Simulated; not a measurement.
## Mg: equation of state with r2SCAN

Crystal: Mg.

```
CELL_PARAMETERS angstrom
3.20930 0.00000 0.00000
-1.60465 2.77934 0.00000
0.00000 0.00000 5.21030
ATOMIC_POSITIONS crystal
Mg 0.66667 0.33333 0.75000
Mg 0.33333 0.66667 0.25000
```

- Program: an electronic-structure code
- Task: equation of state
- Functional: r2SCAN
- Potentials or basis: all-electron LAPW, scalar-relativistic
- Basis error allowed: 0.001 eV/atom
- k mesh: 10 × 10 × 5
- Occupations: fermi-dirac, width 0.05 eV
- Spin: no spin polarisation

- Equilibrium volume: 22.59 Å³/atom
- Bulk modulus at fixed shape and positions: 40 GPa
- Pressure derivative of the bulk modulus: 4.0

Energy against volume, from the lowest point:
| volume (Å³/atom) | energy (meV/atom) |
| --- | --- |
| 21.843 | 3.00 |
| 22.308 | 0.24 |
| 22.772 | 0.00 |
| 23.237 | 2.03 |
| 23.702 | 6.10 |
| 24.167 | 12.02 |
| 24.631 | 19.60 |

All runs of the series together: 23 s on 1 thread of Arm Neoverse V2 (shared host).

Caveat: the cell was scaled at fixed shape and fractional positions, which overstates the stiffness of a crystal with free parameters, most of all of layers and chains.
